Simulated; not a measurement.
**Collinear states of NiO$_{2}$**

Theory: DFT PBEsol+U, scalar-relativistic, plane waves, PAW.

```xyz
3
Lattice="2.4377 -1.4070 0.0000 2.4377 1.4070 0.0000 -1.6073 0.0000 4.5253" Properties=species:S:1:pos:R:3 pbc="T T T"
Ni    0.0000    0.0000    0.0000
O     3.2268    0.0000    1.0453
O     0.0413    0.0000    3.4800
```

```json
{
 "plane-wave cutoff": "420 eV",
 "Γ-centred k-mesh": "12×12×6",
 "occupation rule": "Gaussian smearing, 0.05 eV",
 "U_eff on Löwdin-orthogonalised atomic d orbitals": "Ni 4 eV",
 "list of starting moments (μB, in atom order)": "3.5 0 0",
 "check for lower electronic states after the SCF": "on"
}
```

All runs keep this geometry, which isn't relaxed for the lowest state (largest force there 1.990 eV/Å, pressure -16.8 GPa); relaxing each order can shift differences of a few meV. Site moments are spin moments in atom-centred spheres that scale with the neighbour distance. The states are those that the runs reached from these starts; a lower one can exist. No antiferromagnetic start is among these.

Question: Starts tried: no spin; large parallel starting moments. Which state comes out lowest, and what are the moments?

Answer: All starts lose their moments; the cell is non-magnetic at this level.

```
                          start ends energy above lowest (meV/atom) site moments (μB) gap on mesh (eV) P (GPa)
                        no spin non-magnetic                            0.00     none over 0.05              1.05    -16.8
large parallel starting moments non-magnetic                            0.00     none over 0.05              1.05    -16.8
```

Cost: 2 runs of about 4.8 core-minutes in all, on Intel Xeon Processor @ 2.50GHz (Skylake/Cascade Lake) (shared hosts).